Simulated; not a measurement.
# BiTeBr (P3m1): further runs

Runs on BiTeBr. Level: LDA. Tasks: single point, equation of state.

Everything below comes from runs of the program. Logs are shortened: lines on timing, memory, paths and dates and some standing lists are left out, and cuts for length are marked.

### Step 1. The crystal as given

It takes space group P3m1 (No. 156, trigonal). The conventional cell has a = 4.310 Å, b = 4.310 Å, c = 6.808 Å, α = 90.00°, β = 90.00°, γ = 120.00°. Bi (site symmetry 3m) has 3 Te at 3.03 Å and 3 Br at 3.11 Å as nearest neighbours. Around Te (site symmetry 3m) lie 3 Bi at 3.03 Å. Around Br (site symmetry 3m) lie 3 Bi at 3.11 Å.

The cell is a database's computed one.

### Step 2. Single point, LDA, 34.31 Å³/atom (volume scaled by 0.94)

Contents of input.yaml:

```yaml
crystal:
  lattice:
    - [4.2216489313, 0.0, 0.0]
    - [-2.1108244656, 3.6560552204, 0.0]
    - [0.0, 0.0, 6.6688000776]
  atoms:
    - { symbol: Bi, position: [0.0, 0.0, 0.00614795] }
    - { symbol: Te, position: [0.3333333333, 0.6666666667, 0.26093199] }
    - { symbol: Br, position: [0.6666666667, 0.3333333333, 0.73292006] }
hamiltonian:
  xc: lda
  pseudopotentials: { kind: paw }
kpoints:
  mp_grid: { grid: [7, 7, 4] }
scf:
  occupations: { method: fermi_dirac, width: 0.05 }
output:
  forces: true
  stress: true
  eigenvalues: true
  write_density: true
  write_potential: true
  elf: true
  volumetric_format: npy
```

Potentials or basis: built-in PAW.

Launch:

```
dft run input.yaml --threads 2 --pin off --max-ram 5632MiB --backend cpu --events-out ev --progress --plain --runs-dir out
```

Log:

```text
Warning: RAYON_NUM_THREADS=2 ignored (pool sized by the plan → 2); use --threads N
Engine: dft, aarch64-unknown-linux-gnu
Pseudopotentials: kind: paw
Pseudopotential: Bi, paw, valence charge 15, recommended cutoff 420 eV (normal), Bi.paw
Pseudopotential: Te, paw, valence charge 16, recommended cutoff 420 eV (normal), Te.paw
Pseudopotential: Br, paw, valence charge 7, recommended cutoff 420 eV (normal), Br.paw
Functional definition: SPW92
  exchange = slater_x
  correlation = pw_c
Crystal: 3 atoms, lattice volume = 102.930 Å³
Basis set: ecut = 420 eV, 1997 PW (Γ)
Bands: 23, of which v1, the nominal top of the filled ones, is band 19 counted from 1 (18 counted from 0)
Symmetry: 6 space group operations
Space group: P3m1 (ITA 156), of the structure as read, at distance tolerance 4.7e-5 Å
k-points: 28 of 196 (time reversal used)
Non-local potential: Bi, projectors of the file, l = 0: 2, l = 1: 2, l = 2: 2, l = 3: 2
Non-local potential: Te, projectors of the file, l = 0: 2, l = 1: 2, l = 2: 2, l = 3: 2
Non-local potential: Br, projectors of the file, l = 0: 2, l = 1: 2, l = 2: 2
PAW form: soft (Blöchl's): semilocal exchange-correlation on the pseudo side does not see the compensation charge
PAW frozen core: Bi, regenerated for the run's functional, and the local potential with it (the file was generated under x = pbe(κ = 0.804, μ = 0.2195149727645171), c = pbe(β = 0.06672455060314922))
PAW frozen core: Te, regenerated for the run's functional, and the local potential with it (the file was generated under x = pbe(κ = 0.804, μ = 0.2195149727645171), c = pbe(β = 0.06672455060314922))
PAW frozen core: Br, regenerated for the run's functional, and the local potential with it (the file was generated under x = pbe(κ = 0.804, μ = 0.2195149727645171), c = pbe(β = 0.06672455060314922))
PAW one-centre angular grid: Bi, 590 points (default); XC on 64 Gauss nodes
PAW one-centre angular grid: Te, 590 points (default); XC on 64 Gauss nodes
PAW one-centre angular grid: Br, 110 points (default); XC on 64 Gauss nodes
Initial density: superposition of atomic densities (neutral atoms: chi_scale 0, normalization atom), corrected by the library's trained network
Initial wavefunctions: pseudopotential atomic-orbital guess
Functional: x = slater, c = lda
SCF iter   1: F=—  HF=-21608.240364 eV  |F-HF|=—  |Δ(HF+E_count)|=         —  Δρ=3.88e-3  dr2=1.14e-2  ethr=1.77e-3  ⟨swp⟩=7.0  Hψ=3355  notcnv=0
preconditioner: auto → Resta (q_TF=auto, 2.311 Å⁻¹)  ε∞=4.0  [insulator: Δε(μ)=1.137 eV  Ē_g=8.990 eV  σ=0.050 eV  W_gap=1.00  n_scr=22 (ndim 8)  ℏωp=15.5 eV  f_vac=0.057  D(μ)=0.00/eV (n_scr^D=0)  ε∞_Penn≈4.0]
SCF iter   2: F=—  HF=-21608.236631 eV  |F-HF|=—  |Δ(HF+E_count)|=   3.73e-3  Δρ=2.10e-3  dr2=2.48e-3  ethr=2.99e-5  ⟨swp⟩=2.6  Hψ=1237  notcnv=0
SCF iter   3: F=—  HF=-21608.236227 eV  |F-HF|=—  |Δ(HF+E_count)|=   4.04e-4  Δρ=5.15e-4  dr2=3.49e-4  ethr=6.53e-6  ⟨swp⟩=2.1  Hψ=1183  notcnv=0
SCF iter   4: F=—  HF=-21608.236184 eV  |F-HF|=—  |Δ(HF+E_count)|=   4.30e-5  Δρ=1.25e-4  dr2=2.58e-5  ethr=9.18e-7  ⟨swp⟩=2.0  Hψ=836  notcnv=0
SCF iter   5: F=—  HF=-21608.236181 eV  |F-HF|=—  |Δ(HF+E_count)|=   2.46e-6  Δρ=2.74e-5  dr2=1.34e-6  ethr=6.79e-8  ⟨swp⟩=3.0  Hψ=1182  notcnv=0
SCF iter   6: F=—  HF=-21608.236182 eV  |F-HF|=—  |Δ(HF+E_count)|=   4.47e-7  Δρ=1.12e-5  dr2=2.77e-7  ethr=3.51e-9  ⟨swp⟩=2.0  Hψ=1176  notcnv=0
SCF iter   7: F=-21608.236182 eV  HF=-21608.236182 eV  |F-HF|=6.88e-9  |Δ(HF+E_count)|=   1.37e-8  Δρ=3.54e-6  dr2=1.85e-8  ethr=2.63e-10  ⟨swp⟩=11.2  Hψ=5470  notcnv=0
SCF 1 converged in 7 iterations: F = -21608.236182 eV  dr2 = 1.85e-8
SCF converged after 7 iterations
Free energy (F): -21608.236182 eV
Harris-Foulkes:  -21608.236182 eV  (|F-HF|=6.88e-9)
Internal energy: -21608.236181 eV  (E = F + TS)
E sigma→0 (E₀):  -21608.236182 eV
Entropy (-TS):   -0.000000 eV (-0.000 meV/atom)
Fermi energy:    6.720096 eV
--- Per-component energies (eV) ---
  E_band       = -446.642297
  E_kinetic    = 618.304494
  E_local      = -3719.265226  (includes V_loc(G=0)·N_el)
  E_nonlocal   = 332.519103
  E_hartree    = 1680.164104
  E_xc         = -536.301892
  E_vxc        = -355.158686  (∫ρ·V_xc dr)
  E_paw        = -17023.093273  (= ΣΔE_a)
  E_vpaw       = -683.369726  (= ΣTr[D̂ρ^β])
  E_aug_tail   = -0.000714  (compensation charges beyond the density's cutoff)
  E_ewald      = -2961.443065
  E_core_change = 0.880288  (= ΣΔE_core)
  E_smearing   = -0.000000  (= −TS)
  E_closure    = -0.000000  (closes the sum)
  Σ components = -21608.236182   (vs F -21608.236182, Δ=0.00e0)
--- Forces (eV/Å), atoms counted from 1 ---
  atom   1  Bi     0.00000000     0.00000000    -0.23386893
  atom   2  Te     0.00000000     0.00000000     0.36927748
  atom   3  Br    -0.00000000    -0.00000000    -0.13547655
  max |Σ_I F_I| component: 6.80e-5 eV/Å
--- Stress (GPa, compression-positive) ---
        0.372246       0.000000      -0.000000
        0.000000       0.372246       0.000000
       -0.000000       0.000000       0.211913
  P = ⅓ Tr σ = 0.3188 GPa (3.188 kbar)
--- Band table (eV; the first three rows and the last of 28) ---
  k-point 0: bands = ["-29.7806", "-29.7806", "-29.7636", "-29.7636", "-29.7550", "-16.3416", "-16.3416", "-16.3222", "-16.3176", "-16.3176", "-8.5723", "-6.0887", "-2.2721", "4.1236", "4.2057", "4.2057", "5.2996", "5.5009", "5.5009", "7.6667", "8.5822", "8.5822", "12.4274"]
  k-point 1: bands = ["-29.7806", "-29.7806", "-29.7636", "-29.7636", "-29.7550", "-16.3416", "-16.3416", "-16.3221", "-16.3177", "-16.3177", "-8.5543", "-6.1561", "-2.1444", "3.7184", "4.1944", "4.1944", "5.5502", "5.5502", "5.7341", "7.4951", "8.4773", "8.4773", "12.4598"]
  k-point 2: bands = ["-29.7806", "-29.7806", "-29.7636", "-29.7636", "-29.7550", "-16.3416", "-16.3416", "-16.3221", "-16.3177", "-16.3177", "-8.5358", "-6.2217", "-2.0143", "3.4165", "4.1836", "4.1836", "5.6011", "5.6011", "6.1164", "7.2710", "8.3737", "8.3737", "12.2383"]
  k-point 27: bands = ["-29.7798", "-29.7791", "-29.7640", "-29.7638", "-29.7539", "-16.3518", "-16.3408", "-16.3193", "-16.3148", "-16.3080", "-8.0658", "-4.6587", "-3.7804", "1.9391", "2.1715", "2.6664", "4.7550", "5.1389", "5.6631", "8.4420", "9.3097", "9.6974", "12.7448"]
```

It took 5.7 s on 2 threads of Arm Neoverse V1, shared host; peak memory 0.36 GiB.

Results:

```yaml
Free_energy: -21608.2362 eV
Pressure: 0.3 GPa
Largest_force: 0.369 eV/Å
Band_gap_on_the_k_mesh: 1.15 eV, direct
```

Caveat: odd divisions of the mesh miss points on the zone boundary, where band edges often lie, so the gap on the mesh can be too wide; spin-orbit coupling is left out, which as a rule narrows the gap of such compounds by several tenths of an eV; the PAW data sets come from PBE, with cores solved anew for the run's functional, which leaves a small shift of forces and pressure.

### Step 3. Single point, LDA, 35.04 Å³/atom (volume scaled by 0.96)

Edit input.yaml of step 2 so:

```diff
@@ -2,5 +2,5 @@
   lattice:
-    - [4.2216489313, 0.0, 0.0]
-    - [-2.1108244656, 3.6560552204, 0.0]
-    - [0.0, 0.0, 6.6688000776]
+    - [4.2513798329, 0.0, 0.0]
+    - [-2.1256899164, 3.6818029364, 0.0]
+    - [0.0, 0.0, 6.7157650058]
   atoms:
@@ -20,5 +20 @@
   eigenvalues: true
-  write_density: true
-  write_potential: true
-  elf: true
-  volumetric_format: npy
```

Potentials or basis: built-in PAW.

Launch:

```
dft run input.yaml --threads 2 --pin off --max-ram 5632MiB --backend cpu --events-out ev --progress --plain --runs-dir out
```

It took 4 s on 2 threads of Arm Neoverse V1, shared host; peak memory 0.35 GiB.

The run converged. Its results:

```
Free energy            : -21608.2338 eV
Pressure               : -0.6 GPa
Largest force          : 0.172 eV/Å
Band gap on the k mesh : 1.15 eV, direct
```

Caveat: odd divisions of the mesh miss points on the zone boundary, where band edges often lie, so the gap on the mesh can be too wide; spin-orbit coupling is left out, which as a rule narrows the gap of such compounds by several tenths of an eV; the PAW data sets come from PBE, with cores solved anew for the run's functional, which leaves a small shift of forces and pressure.

### Step 4. Single point, LDA, 35.77 Å³/atom (volume scaled by 0.98)

Edit input.yaml of step 3 so:

```diff
@@ -2,5 +2,5 @@
   lattice:
-    - [4.2513798329, 0.0, 0.0]
-    - [-2.1256899164, 3.6818029364, 0.0]
-    - [0.0, 0.0, 6.7157650058]
+    - [4.2807006204, 0.0, 0.0]
+    - [-2.1403503102, 3.7071954832, 0.0]
+    - [0.0, 0.0, 6.7620820901]
   atoms:
```

Launch:

```
dft run input.yaml --threads 2 --pin off --max-ram 5632MiB --backend cpu --events-out ev --progress --plain --runs-dir out
```

It took 4 s on 2 threads of Arm Neoverse V1, shared host; peak memory 0.35 GiB.

The run converged. Its results:

```yaml
Free_energy: -21608.2191 eV
Pressure: -1.5 GPa
Largest_force: 0.082 eV/Å
Band_gap_on_the_k_mesh: 1.15 eV, direct
```

Caveat: odd divisions of the mesh miss points on the zone boundary, where band edges often lie, so the gap on the mesh can be too wide; spin-orbit coupling is left out, which as a rule narrows the gap of such compounds by several tenths of an eV; the PAW data sets come from PBE, with cores solved anew for the run's functional, which leaves a small shift of forces and pressure.

### Step 5. Single point, LDA, 36.50 Å³/atom

Edit input.yaml of step 4 so:

```diff
@@ -2,5 +2,5 @@
   lattice:
-    - [4.2807006204, 0.0, 0.0]
-    - [-2.1403503102, 3.7071954832, 0.0]
-    - [0.0, 0.0, 6.7620820901]
+    - [4.3096251506, 0.0, 0.0]
+    - [-2.1548125753, 3.7322448612, 0.0]
+    - [0.0, 0.0, 6.80777322]
   atoms:
```

Launch:

```
dft run input.yaml --threads 2 --pin off --max-ram 5632MiB --backend cpu --events-out ev --progress --plain --runs-dir out
```

Run time: 4 s. Hardware: 2 threads of Arm Neoverse V1, shared host; peak memory 0.35 GiB.

It converged, with:

```yaml
Free_energy: -21608.1934 eV
Pressure: -2.3 GPa
Largest_force: 0.181 eV/Å
Band_gap_on_the_k_mesh: 1.15 eV, direct
```

Caveat: odd divisions of the mesh miss points on the zone boundary, where band edges often lie, so the gap on the mesh can be too wide; spin-orbit coupling is left out, which as a rule narrows the gap of such compounds by several tenths of an eV; the PAW data sets come from PBE, with cores solved anew for the run's functional, which leaves a small shift of forces and pressure.

### Step 6. Single point, LDA, 37.23 Å³/atom (volume scaled by 1.02)

Edit input.yaml of step 5 so:

```diff
@@ -2,5 +2,5 @@
   lattice:
-    - [4.3096251506, 0.0, 0.0]
-    - [-2.1548125753, 3.7322448612, 0.0]
-    - [0.0, 0.0, 6.80777322]
+    - [4.3381665463, 0.0, 0.0]
+    - [-2.1690832731, 3.7569624349, 0.0]
+    - [0.0, 0.0, 6.8528591248]
   atoms:
```

Potentials or basis: built-in PAW.

Launch:

```
dft run input.yaml --threads 2 --pin off --max-ram 5632MiB --backend cpu --events-out ev --progress --plain --runs-dir out
```

Run time: 4.3 s. Hardware: 2 threads of Arm Neoverse V1, shared host; peak memory 0.35 GiB.

It converged, with:

- Free energy: -21608.1578 eV
- Pressure: -2.9 GPa
- Largest force: 0.338 eV/Å
- Band gap on the k mesh: 1.15 eV, direct

Caveat: odd divisions of the mesh miss points on the zone boundary, where band edges often lie, so the gap on the mesh can be too wide; spin-orbit coupling is left out, which as a rule narrows the gap of such compounds by several tenths of an eV; the PAW data sets come from PBE, with cores solved anew for the run's functional, which leaves a small shift of forces and pressure.

### Step 7. Single point, LDA, 37.96 Å³/atom (volume scaled by 1.04)

Edit input.yaml of step 6 so:

```diff
@@ -2,5 +2,5 @@
   lattice:
-    - [4.3381665463, 0.0, 0.0]
-    - [-2.1690832731, 3.7569624349, 0.0]
-    - [0.0, 0.0, 6.8528591248]
+    - [4.3663372483, 0.0, 0.0]
+    - [-2.1831686241, 3.7813589785, 0.0]
+    - [0.0, 0.0, 6.8973594569]
   atoms:
@@ -20 +20,5 @@
   eigenvalues: true
+  write_density: true
+  write_potential: true
+  elf: true
+  volumetric_format: npy
```

Launch:

```
dft run input.yaml --threads 2 --pin off --max-ram 5632MiB --backend cpu --events-out ev --progress --plain --runs-dir out
```

Run time: 6.2 s. Hardware: 2 threads of Arm Neoverse V1, shared host; peak memory 0.37 GiB.

It converged, with:

```yaml
Free_energy: -21608.1136 eV
Pressure: -3.5 GPa
Largest_force: 0.484 eV/Å
Band_gap_on_the_k_mesh: 1.14 eV, direct
```

Caveat: odd divisions of the mesh miss points on the zone boundary, where band edges often lie, so the gap on the mesh can be too wide; spin-orbit coupling is left out, which as a rule narrows the gap of such compounds by several tenths of an eV; the PAW data sets come from PBE, with cores solved anew for the run's functional, which leaves a small shift of forces and pressure.

### Step 8. Single point, LDA, 38.69 Å³/atom (volume scaled by 1.06)

Edit input.yaml of step 7 so:

```diff
@@ -2,5 +2,5 @@
   lattice:
-    - [4.3663372483, 0.0, 0.0]
-    - [-2.1831686241, 3.7813589785, 0.0]
-    - [0.0, 0.0, 6.8973594569]
+    - [4.3941490634, 0.0, 0.0]
+    - [-2.1970745317, 3.8054447169, 0.0]
+    - [0.0, 0.0, 6.9412928673]
   atoms:
```

Launch:

```
dft run input.yaml --threads 2 --pin off --max-ram 5632MiB --backend cpu --events-out ev --progress --plain --runs-dir out
```

Wall time 6.1 s (2 threads of Arm Neoverse V1, shared host); peak memory 0.37 GiB.

It converged, with:

```
Free energy            : -21608.0616 eV
Pressure               : -4.1 GPa
Largest force          : 0.619 eV/Å
Band gap on the k mesh : 1.14 eV, direct
```

Caveat: odd divisions of the mesh miss points on the zone boundary, where band edges often lie, so the gap on the mesh can be too wide; spin-orbit coupling is left out, which as a rule narrows the gap of such compounds by several tenths of an eV; the PAW data sets come from PBE, with cores solved anew for the run's functional, which leaves a small shift of forces and pressure.

### Step 9. Equation of state, LDA

Potentials or basis: built-in PAW.

No new run: the results of the series are fitted here.

Results:

```
Equilibrium volume                        : 34.54 Å³/atom
Bulk modulus at fixed shape and positions : 46 GPa
Pressure derivative of the bulk modulus   : 4.6
```

Energy against volume, from the lowest point:
| volume (Å³/atom) | energy (meV/atom) |
| --- | --- |
| 34.310 | 0.00 |
| 35.040 | 0.78 |
| 35.770 | 5.69 |
| 36.500 | 14.27 |
| 37.230 | 26.12 |
| 37.960 | 40.87 |
| 38.690 | 58.19 |

Caveat: the cell was scaled at fixed shape and fractional positions, which overstates the stiffness of a crystal with free parameters, most of all of layers and chains; spin-orbit coupling is left out, which moves the levels of the heavy elements.
